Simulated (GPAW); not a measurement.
# MgO2 (R-3m) in GPAW: settings compared, part 2 of 2

GPAW 26.7.0.

### 3 Single point, TB-mBJ

run.py

```python
from ase import Atoms
from ase.dft.bandgap import bandgap
from ase.io import write
from gpaw import GPAW, PW

atoms = Atoms(['Mg', 'O', 'O'],
              cell=[[1.604761016, 0.9265092046, 3.4939788749],
                    [-1.604761016, 0.9265092046, 3.4939788749],
                    [0.0, -1.8530184092, 3.4939788749]],
              scaled_positions=[[0.0, 0.0, 0.0],
                                [0.571214, 0.571214, 0.571214],
                                [0.428786, 0.428786, 0.428786]],
              pbc=True)

calc = GPAW(mode=PW(800),
            xc='TB09',
            kpts={'size': (8, 8, 8), 'gamma': True},
            occupations={'name': 'fermi-dirac', 'width': 0.05},
            nbands=21,
            convergence={'density': 1e-05, 'energy': 1e-05},
            eigensolver='cg',
            maxiter=150,
            txt='gpaw.txt')
atoms.calc = calc
energy = atoms.get_potential_energy()
calc.write('gs.gpw')
write('result.traj', atoms)
print('Fermi level:', round(calc.get_fermi_level(), 4), 'eV')
print(f'Gap: {bandgap(calc)[0]:.4f} eV, direct: {bandgap(calc, direct=True)[0]:.4f} eV')
```

Potentials or basis: GPAW PAW data sets for LDA (gpaw-data 1.2.1), pw.

Run with:

```
> OMP_NUM_THREADS=1 python run.py
```

gpaw.txt:

```text
___ ___ ___ _ _ _
 |   |   |_  | | | |
 | | | | | . | | | |
 |__ |  _|___|_____|  26.7.0
 |___|_|

Input parameters:
  convergence: {density: 1e-05,
                energy: 1e-05}
  eigensolver: cg
  kpts: {gamma: True,
         size: (8, 8, 8)}
  maxiter: 150
  mode: {ecut: 800.0,
         name: pw}
  nbands: 21
  occupations: {name: fermi-dirac,
                width: 0.05}
  xc: TB09

System changes: positions, numbers, cell, pbc, initial_charges, initial_magmoms

Initialize ...

species:
  Mg:
    name:    Magnesium
    Z:       12.0
    valence: 10
    core:    2
    charge:  0.0  # [|e|]
    compensation charges:
      type: gauss
      rc: 0.33  # [Å]
      lmax: 2
    cutoffs:
      filter: 1.86  # [Å]
      core: 0.54  # [Å]
    projectors
    | kind |    occ | energy [eV] | rcut [Å] |
    |------|--------|-------------|----------|
    |   2s |  2.000 |     -79.291 |    1.090 |
    |   3s |  2.000 |      -4.782 |    1.090 |
    |   2p |  6.000 |     -46.725 |    1.085 |
    |   3p |  0.000 |      -1.374 |    1.085 |
    |    d |        |       0.000 |    1.037 |

    Using partial waves for Mg as LCAO basis

  O:
    name:    Oxygen
    Z:       8.0
    valence: 6
    core:    2
    charge:  0.0  # [|e|]
    compensation charges:
      type: gauss
      rc: 0.21  # [Å]
      lmax: 2
    cutoffs:
      filter: 1.17  # [Å]
      core: 0.83  # [Å]
    projectors
    | kind |    occ | energy [eV] | rcut [Å] |
    |------|--------|-------------|----------|
    |   2s |  2.000 |     -23.752 |    0.688 |
    |   2p |  4.000 |      -9.195 |    0.598 |
    |    s |        |       3.459 |    0.688 |
    |    p |        |      18.016 |    0.598 |
    |    d |        |       0.000 |    0.619 |

    Using partial waves for O as LCAO basis

Reference energy: -9483.046153  # eV

Spin-paired calculation

Convergence criteria:
 Maximum [total energy] change in last 3 cyles: 1e-05 eV / valence electron
 Maximum integral of absolute [dens]ity change: 1e-05 electrons / valence electron
 Maximum integral of absolute [eigenst]ate change: 4e-08 eV^2 / valence electron
 Maximum number of scf [iter]ations: 150
 (Square brackets indicate name in SCF output, whereas a 'c' in
 the SCF output indicates the quantity has converged.)

Symmetries present (total): 12

  ( 1  0  0)  ( 1  0  0)  ( 0  1  0)  ( 0  1  0)  ( 0  0  1)  ( 0  0  1)
  ( 0  1  0)  ( 0  0  1)  ( 1  0  0)  ( 0  0  1)  ( 1  0  0)  ( 0  1  0)
  ( 0  0  1)  ( 0  1  0)  ( 0  0  1)  ( 1  0  0)  ( 0  1  0)  ( 1  0  0)

  ( 0  0 -1)  ( 0  0 -1)  ( 0 -1  0)  ( 0 -1  0)  (-1  0  0)  (-1  0  0)
  ( 0 -1  0)  (-1  0  0)  ( 0  0 -1)  (-1  0  0)  ( 0  0 -1)  ( 0 -1  0)
  (-1  0  0)  ( 0 -1  0)  (-1  0  0)  ( 0  0 -1)  ( 0 -1  0)  ( 0  0 -1)

512 k-points: 8 x 8 x 8 Monkhorst-Pack grid + [1/16,1/16,1/16]
65 k-points in the irreducible part of the Brillouin zone
       k-points in crystal coordinates                weights
   0:     0.00000000    0.00000000    0.00000000          1/512
   1:     0.12500000    0.00000000   -0.12500000          6/512
   2:     0.12500000    0.00000000    0.00000000          6/512
   3:     0.12500000    0.12500000   -0.12500000          6/512
   4:     0.12500000    0.12500000    0.00000000          6/512
   5:     0.12500000    0.12500000    0.12500000          2/512
   6:     0.25000000   -0.12500000   -0.12500000          6/512
   7:     0.25000000    0.00000000   -0.25000000          6/512
   8:     0.25000000    0.00000000   -0.12500000         12/512
   9:     0.25000000    0.00000000    0.00000000          6/512
          ...
  64:     0.50000000    0.50000000    0.50000000          1/512

Wave functions: Plane wave expansion
  Cutoff energy: 800.000 eV
  Number of coefficients (min, max): 1586, 1636
  Pulay-stress correction: 0.000000 eV/Ang^3 (de/decut=0.000000)
  Using FFTW library
  ScaLapack parameters: grid=1x1, blocksize=None
  Wavefunction extrapolation:
    Improved wavefunction reuse through dual PAW basis

Occupation numbers: Fermi-Dirac:
  width: 0.0500  # eV

Eigensolver
   CG(niter=4, rtol=3.0e-01)

Densities:
  Coarse grid: 27*27*27 grid
  Fine grid: 54*54*54 grid
  Total Charge: 0.000000

Density mixing:
  Method: separate
  Backend: msr1
  Linear mixing parameter: 0.05
  old densities: 10
  Width of damping distribution: 1.1
  Damping of long wavelength oscillations: 20

Hamiltonian:
  XC and Coulomb potentials evaluated on a 54*54*54 grid
  Using the TB09 Exchange-Correlation functional
  External potential:
    NoExternalPotential

XC parameters: TB09 with 2 nearest neighbor stencil

Number of atoms: 3
Number of atomic orbitals: 16
Number of bands in calculation: 21
Number of valence electrons: 22
Bands to converge: occupied

... initialized

Initializing position-dependent things.

Density initialized from atomic densities
Creating initial wave functions:
  16 bands from LCAO basis set
  5 bands from random numbers

       O

       O

       Mg

Atomic positions and initial magnetic moments

Positions:
   0 Mg     0.000000    0.000000    0.000000    ( 0.0000,  0.0000,  0.0000)
   1 O      0.000000    0.000000    5.987429    ( 0.0000,  0.0000,  0.0000)
   2 O     -0.000000   -0.000000    4.494508    ( 0.0000,  0.0000,  0.0000)

Unit cell:
           periodic     x           y           z      points  spacing
  1. axis:    yes    1.604761    0.926509    3.493979    27     0.0995
  2. axis:    yes   -1.604761    0.926509    3.493979    27     0.0995
  3. axis:    yes    0.000000   -1.853018    3.493979    27     0.0995

  Lengths:   3.954942   3.954942   3.954942
  Angles:   47.877643  47.877643  47.877643

Effective grid spacing dv^(1/3) = 0.1166

iter:   1   835.540998
iter:   2   838.514434   +1.41  -0.96
iter:   3   841.533600   +0.47  -1.01
iter:   4   849.292431   -0.14  -1.13
iter:   5   853.693991   -0.13  -1.56
iter:   6   854.993521   -0.38  -1.92
iter:   7   856.853271   -0.87  -2.02
iter:   8   855.847487   -1.03  -2.21
iter:   9   856.375102   -1.73  -2.13
iter:  10   856.074138   -2.04  -2.30
iter:  11   856.632150   -2.38  -2.33
iter:  12   856.686548   -1.66  -2.50
iter:  13   856.475289   -2.28  -2.58
iter:  14   856.211874   -2.86  -2.81
iter:  15   856.141024   -3.39  -2.92
iter:  16   855.585877   -2.60  -2.99
iter:  17   855.843549   -2.90  -3.04
iter:  18   855.714652   -3.37  -3.18
iter:  19   855.780186   -3.82  -3.45
iter:  20   855.753257   -4.16  -3.60
iter:  21   855.736600   -4.60  -4.67
iter:  22   855.746423   -5.28  -4.61
iter:  23   855.737299   -6.14  -4.53
iter:  24   855.741555   -6.20  -5.10c
iter:  25   855.737354   -7.04  -5.02c
iter:  26   855.736509   -6.50  -5.04c
iter:  27   855.734618   -7.41c -4.97
iter:  28   855.734612   -7.34  -5.15c
iter:  29   855.734330   -8.11c -5.01c
iter:  30   855.732449   -7.50c -5.10c
iter:  31   855.732025   -7.53c -5.56c
iter:  32   855.731149   -8.02c -5.49c
iter:  33   855.731497   -8.19c -6.26c
iter:  34   855.731214   -8.78c -6.18c
iter:  35   855.731310   -8.98c -6.22c
iter:  36   855.731132c  -8.97c -6.15c

Converged after 36 iterations.

Dipole moment: (0.000000, -0.000000, -0.000000) |e|*Ang

Energy contributions relative to reference atoms: (reference = -9483.046153)

Kinetic:        +39.587782
Potential:      -27.327732
External:        +0.000000
XC:            +844.173303
Entropy (-ST):   -0.000000
Local:           -0.702221
SIC:             +0.000000
--------------------------
Free energy:   +855.731132
Extrapolated:  +855.731132

Showing only first 2 kpts
 Kpt  Band  Eigenvalues  Occupancy
  0     9      4.09019    2.00000
  0    10      4.09020    2.00000
  0    11     12.52858    0.00000
  0    12     13.03961    0.00000

  1     9      3.83919    2.00000
  1    10      4.01110    2.00000
  1    11     12.35881    0.00000
  1    12     14.42333    0.00000

Fermi level: 5.87374

Gap: 4.735 eV
Transition (v -> c):
  (s=0, k=64, n=10, [0.50, 0.50, 0.50]) -> (s=0, k=64, n=11, [0.50, 0.50, 0.50])
No difference between direct/indirect transitions
Writing to gs.gpw (mode='')
```

Run time: 5.1 min. Hardware: 1 thread of Intel Xeon Platinum 8375C at 2.90GHz (Ice Lake), shared host; peak memory 0.28 GiB.

Results:

* Band gap on the k mesh: 4.74 eV, direct

Levels at points of the mesh, in eV from the valence-band top:
```csv
k point,band 9,band 10,band 11,band 12,band 13,band 14
"(0.00, 0.00, 0.00)",-3.16,-0.73,-0.73,7.71,8.22,15.90
"(0.50, 0.00, 0.00)",-3.41,-1.06,-0.83,6.86,12.33,13.80
"(0.50, 0.50, 0.00)",-4.00,-1.63,-0.12,6.09,11.79,14.95
"(0.50, 0.50, 0.50)",-3.64,0.00,0.00,4.74,9.16,12.88
```

Caveat: a model potential gives levels but no total energy. A k mesh can miss the band edges.
